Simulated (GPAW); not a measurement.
# SnS (Fm-3m) in GPAW: single point with LDA

Aim: the single point of SnS with LDA.

Program: GPAW 26.7.0. These are calculated values, not measurements. Logs are shortened: lines on timing, memory, paths and dates and some standing lists are left out, and cuts for length are marked. The log counts tension as positive stress, the text compression.

**1. Starting point**

It takes space group Fm-3m (No. 225, cubic). Conventional cell: a = 5.800 Å, b = 5.800 Å, c = 5.800 Å, α = 90.00°, β = 90.00°, γ = 90.00°. Sn (site symmetry m-3m) is surrounded by 6 S at 2.90 Å. S (site symmetry m-3m) has 6 Sn at 2.90 Å as nearest neighbours.

Measurements of this composition are mostly on another form, of space group No. 62.

**2. Single point, LDA**

Input file run.py:

```python
from ase import Atoms
from ase.dft.bandgap import bandgap
from ase.io import write
from ase.units import GPa
from gpaw import GPAW, PW

atoms = Atoms(['Sn', 'S'],
              cell=[[0.0, 2.9, 2.9],
                    [2.9, 0.0, 2.9],
                    [2.9, 2.9, 0.0]],
              scaled_positions=[[0.5, 0.5, 0.5],
                                [0.0, 0.0, 0.0]],
              pbc=True)

calc = GPAW(mode=PW(400),
            xc='LDA',
            kpts={'size': (7, 7, 7), 'gamma': True},
            occupations={'name': 'fermi-dirac', 'width': 0.05},
            nbands=19,
            maxiter=120,
            txt='gpaw.txt')
atoms.calc = calc
energy = atoms.get_potential_energy()
forces = atoms.get_forces()
stress = atoms.get_stress()
calc.write('gs.gpw')
write('result.traj', atoms)
print(f'Energy: {energy:.6f} eV')
print('Forces (eV/A):')
print(forces.round(4))
print('Stress (GPa):', (stress / GPa).round(3))
print('Fermi level:', round(calc.get_fermi_level(), 4), 'eV')
print(f'Gap: {bandgap(calc)[0]:.4f} eV, direct: {bandgap(calc, direct=True)[0]:.4f} eV')
```

Potentials or basis: the program's PAW data sets (release 1.2.1) made for this functional, pw.

Run with:

```sh
$ OMP_NUM_THREADS=1 python run.py
```

gpaw.txt:

```text
__  _  _
 | _ |_)|_||  |
 |__||  | ||/\| - 26.7.0

Input parameters:
  mode=PW(ecut=400.0),
  kpts=MonkhorstPack(size=(7, 7, 7), gamma=True),
  maxiter=120,
  nbands=19,
  occupations=Occupations(name='fermi-dirac', width=0.05),
  xc=XC(name='LDA')

Diagonalizing LCAO Hamiltonian
Converting LCAO to pw mode

                Sn

       S

Atoms  # Å, Bohr magnetons
|   | symbol |        x |        y |        z |    initial magnetic moments |
|---|--------|----------|----------|----------|-----------------------------|
| 0 |     Sn | 2.900000 | 2.900000 | 2.900000 | ( 0.0000,  0.0000,  0.0000) |
| 1 |      S | 0.000000 | 0.000000 | 0.000000 | ( 0.0000,  0.0000,  0.0000) |

Unit cell  # Å
| periodic |        x |        y |        z |  lengths |    angles |
|----------|----------|----------|----------|----------|-----------|
|      yes | 0.000000 | 2.900000 | 2.900000 | 4.101219 | 60.000000 |
|      yes | 2.900000 | 0.000000 | 2.900000 | 4.101219 | 60.000000 |
|      yes | 2.900000 | 2.900000 | 0.000000 | 4.101219 | 60.000000 |

Number of symmetries: 48
Symmetry operations  # r_c * U_cc + t_c -> r_c
|    | kind |            matrix            |
|----|------|------------------------------|
|  0 |  σ   |  1, 0, 0,  1, 0,-1,  1,-1, 0 |
|  1 |  C2  |  1, 0, 0,  1,-1, 0,  1, 0,-1 |
|  2 |  E   |  1, 0, 0,  0, 1, 0,  0, 0, 1 |
|  3 |  σ   |  1, 0, 0,  0, 0, 1,  0, 1, 0 |
|  4 |  C4  |  1, 0,-1,  1, 0, 0,  1,-1, 0 |
|  5 |  S6  |  1, 0,-1,  1,-1, 0,  1, 0, 0 |
|  6 |  σ   |  1, 0,-1,  0, 1,-1,  0, 0,-1 |
|  7 |  C3  |  1, 0,-1,  0, 0,-1,  0, 1,-1 |
|  8 |  S6  |  1,-1, 0,  1, 0, 0,  1, 0,-1 |
|  9 |  C4  |  1,-1, 0,  1, 0,-1,  1, 0, 0 |
| 10 |  C3  |  1,-1, 0,  0,-1, 1,  0,-1, 0 |
| 11 |  σ   |  1,-1, 0,  0,-1, 0,  0,-1, 1 |
| 12 |  σ   |  0, 1, 0,  1, 0, 0,  0, 0, 1 |
| 13 |  C4  |  0, 1, 0,  0, 1,-1, -1, 1, 0 |
| 14 |  C3  |  0, 1, 0,  0, 0, 1,  1, 0, 0 |
| 15 |  S6  |  0, 1, 0, -1, 1, 0,  0, 1,-1 |
| 16 |  C2  |  0, 1,-1,  1, 0,-1,  0, 0,-1 |
| 17 |  σ   |  0, 1,-1,  0, 1, 0, -1, 1, 0 |
| 18 |  S4  |  0, 1,-1,  0, 0,-1,  1, 0,-1 |
| 19 |  C4  |  0, 1,-1, -1, 1, 0,  0, 1, 0 |
| 20 |  C3  |  0, 0, 1,  1, 0, 0,  0, 1, 0 |
| 21 |  σ   |  0, 0, 1,  0, 1, 0,  1, 0, 0 |
| 22 |  S6  |  0, 0, 1,  0,-1, 1, -1, 0, 1 |
| 23 |  C4  |  0, 0, 1, -1, 0, 1,  0,-1, 1 |
| 24 |  S4  |  0, 0,-1,  1, 0,-1,  0, 1,-1 |
| 25 |  C3  |  0, 0,-1,  0, 1,-1,  1, 0,-1 |
| 26 |  C2  |  0, 0,-1,  0,-1, 0, -1, 0, 0 |
| 27 |  S6  |  0, 0,-1, -1, 0, 0,  0,-1, 0 |
| 28 |  S4  |  0,-1, 1,  1,-1, 0,  0,-1, 0 |
| 29 |  C4  |  0,-1, 1,  0, 0, 1, -1, 0, 1 |
| 30 |  C2  |  0,-1, 1,  0,-1, 0,  1,-1, 0 |
| 31 |  σ   |  0,-1, 1, -1, 0, 1,  0, 0, 1 |
| 32 |  C3  |  0,-1, 0,  1,-1, 0,  0,-1, 1 |
| 33 |  S6  |  0,-1, 0,  0, 0,-1, -1, 0, 0 |
| 34 |  S4  |  0,-1, 0,  0,-1, 1,  1,-1, 0 |
| 35 |  C2  |  0,-1, 0, -1, 0, 0,  0, 0,-1 |
| 36 |  C2  | -1, 1, 0,  0, 1, 0,  0, 1,-1 |
| 37 |  S6  | -1, 1, 0,  0, 1,-1,  0, 1, 0 |
| 38 |  S4  | -1, 1, 0, -1, 0, 1, -1, 0, 0 |
| 39 |  C3  | -1, 1, 0, -1, 0, 0, -1, 0, 1 |
| 40 |  S6  | -1, 0, 1,  0, 0, 1,  0,-1, 1 |
| 41 |  C2  | -1, 0, 1,  0,-1, 1,  0, 0, 1 |
| 42 |  C3  | -1, 0, 1, -1, 1, 0, -1, 0, 0 |
| 43 |  S4  | -1, 0, 1, -1, 0, 0, -1, 1, 0 |
| 44 |  C2  | -1, 0, 0,  0, 0,-1,  0,-1, 0 |
| 45 |  i   | -1, 0, 0,  0,-1, 0,  0, 0,-1 |
| 46 |  σ   | -1, 0, 0, -1, 1, 0, -1, 0, 1 |
| 47 |  C2  | -1, 0, 0, -1, 0, 1, -1, 1, 0 |

BZ-sampling:
  Number of BZ points: 343
  Number of IBZ points: 20

  Monkhorst-Pack size: [7, 7, 7]
  Monkhorst-Pack shift: [0, 0, 0]

K-points  # in reciprocal-cell coordinates
|     |                                coordinates |     weight |
|-----|--------------------------------------------|------------|
|   0 | (  0.00000000,   0.00000000,   0.00000000) | 0.00291545 |
|   1 | (  0.14285714,   0.14285714,   0.00000000) | 0.01749271 |
|   2 | (  0.14285714,   0.14285714,   0.14285714) | 0.02332362 |
|   3 | (  0.28571429,   0.14285714,   0.14285714) | 0.03498542 |
|   4 | (  0.28571429,   0.28571429,   0.00000000) | 0.01749271 |
|   5 | (  0.28571429,   0.28571429,   0.14285714) | 0.06997085 |
|   6 | (  0.28571429,   0.28571429,   0.28571429) | 0.02332362 |
|   7 | (  0.42857143,  -0.28571429,  -0.28571429) | 0.03498542 |
|   8 | (  0.42857143,   0.28571429,  -0.42857143) | 0.13994169 |
|   9 | (  0.42857143,   0.28571429,  -0.28571429) | 0.06997085 |
| ... |                                            |            |
|  19 | (  0.42857143,   0.42857143,   0.42857143) | 0.02332362 |

Plane wave coefficients: 905
Cutoff: 400.0 eV

Spin-components: 1 (collinear spins)
Bands:           19
Projectors:      11
Spin-degeneracy: 2
Datatype:        complex128

Parallelization:
  kpt:    1
  domain: 1
  band:   1

Density:
  Valence electrons: 20.0
  Components: 1
  Grid points: [20 20 20]
  Charge: 0.0  # |e|

Potential:
  Grid points: [20 20 20]

species:
  Sn:
    name:    Tin
    Z:       50.0
    valence: 14
    core:    36
    charge:  0.0  # [|e|]
    compensation charges:
      type: gauss
      rc: 0.38  # [Å]
      lmax: 2
    cutoffs:
      filter: 2.23  # [Å]
      core: 2.35  # [Å]
    projectors
    | kind |    occ | energy [eV] | rcut [Å] |
    |------|--------|-------------|----------|
    |   5s |  2.000 |     -10.799 |    1.201 |
    |   5p |  2.000 |      -3.869 |    1.270 |
    |   4d | 10.000 |     -25.910 |    1.185 |
    |    s |        |      16.413 |    1.201 |
    |    p |        |      23.342 |    1.270 |
    |    d |        |       1.302 |    1.185 |

    Using partial waves for Sn as LCAO basis

  S:
    name:    Sulfur
    Z:       16.0
    valence: 6
    core:    10
    charge:  0.0  # [|e|]
    compensation charges:
      type: gauss
      rc: 0.24  # [Å]
      lmax: 2
    cutoffs:
      filter: 1.77  # [Å]
      core: 1.66  # [Å]
    projectors
    | kind |    occ | energy [eV] | rcut [Å] |
    |------|--------|-------------|----------|
    |   3s |  2.000 |     -17.278 |    0.974 |
    |   3p |  4.000 |      -7.106 |    0.979 |
    |    s |        |       9.933 |    0.974 |
    |    p |        |      20.105 |    0.979 |
    |    d |        |       0.000 |    0.900 |

    Using partial waves for S as LCAO basis

Reference energy: -178690.170754  # eV

eigensolver:
  PPCG
  Converge bands: occupied
  niter=2

density mixing:
  MSR1-Mixer
  Pratt-step length: 0.05
  Maximum mixing coefficient: 0.75
  Old densities: 10
  SVD Regularization: 0.005
  Good broyden scale: 1.0
  Trust region scale: 1.0
  Backstep threshold: 4.0
  History deletion threshold: 6.0
  Fourier metric: weight=20.0, sigma=0.015

occupation numbers:
  Fermi-Dirac:
    width: 0.0500  # eV

poisson solver:
  ecut: 3200.0  # eV

xc functional:
  name: None

convergence criteria:
- Maximum [total energy] change in last 3 cyles: 0.0005 eV / valence electron
- Maximum integral of absolute [dens]ity change: 0.0001 electrons / valence electron
- Maximum integral of absolute [eigenst]ate change: 4e-08 eV^2 / valence electron
maximum number of iterations: 120

SCF iterations
|iter     | |      energy | eigst |  dens |
|---------|-|-------------|-------|-------|
|iter:   1| |  -10.394787 | -0.20 |       |
|iter:   2| |  -10.327740 | -2.32 | -1.25 |
|iter:   3| |  -10.116329 | -2.18 | -1.30 |
|iter:   4| |  -10.114069 | -4.32 | -1.91 |
|iter:   5| |  -10.113686c| -5.00 | -2.29 |
|iter:   6| |  -10.113686c| -6.43 | -3.36 |
|iter:   7| |  -10.113686c| -7.50c| -3.85 |
|iter:   8| |  -10.113686c| -7.92c| -4.84c|

Converged in 8 steps
Energy contributions relative to reference atoms: (reference = -178690.170754)

Energy contributions:
  Kinetic:           9.614618
  Coulomb:         -10.418084
  Zero:              0.116427
  External:          0.000000
  Xc:               -9.426636
  Entropy:          -0.000022
  Spinorbit:         0.000000
  ----------------------------
  Free energy:     -10.113697
  Extrapolated:    -10.113686

dipole moment: (-18.603541, -18.603541, -18.603541)  # |e|*Ang

Fermi level: 6.287
Eigenvalues  # (at kpt = [0.000, 0.000, 0.000])
| band index |      eig [eV] | occ [0-2] |
|------------|---------------|-----------|
|          0 |       -15.422 |     2.000 |
|        ... |               |           |
|          2 |       -15.422 |     2.000 |
|          3 |       -15.421 |     2.000 |
|          4 |       -15.421 |     2.000 |
|          5 |        -7.908 |     2.000 |
|          6 |         1.123 |     2.000 |
|          7 |         3.495 |     2.000 |
[... 9 lines left out ...]
|         17 |        14.200 |     0.000 |
|         18 |        14.630 |     0.000 |

Gap: 0.885 eV
Transition (v -> c):
  (s=0, k=12, n=9, [0.43, 0.29, 0.29]) -> (s=0, k=12, n=10, [0.43, 0.29, 0.29])
No difference between direct/indirect transitions

Forces  # eV/Ang
|       x |        y |        z |
|---------|----------|----------|
| 0.00000 |  0.00000 | -0.00000 |  # Sn   0
| 0.00000 | -0.00000 | -0.00000 |  # S    1

Stress tensor  # eV/Ang^3
|         x |        y |         z |
|-----------|----------|-----------|
|  0.036691 | 0.000000 | -0.000000 |
|  0.000000 | 0.036691 |  0.000000 |
| -0.000000 | 0.000000 |  0.036691 |

# Writing to gs.gpw (mode='')
```

Run time: 6.1 s. Hardware: 1 thread of Intel Xeon at 2.60GHz (Ice Lake), shared host; peak memory 0.14 GiB.

These settings aren't checked as converged: the numbers below hold their error.

What came out:

- Free energy: -10.1137 eV
- Pressure: -5.9 GPa

Caveat: the cutoff is short for stress and forces, so pressures can be off by a GPa or more; this odd mesh misses L, where the gap lies, so gap, dielectric constants and Born charges aren't listed.
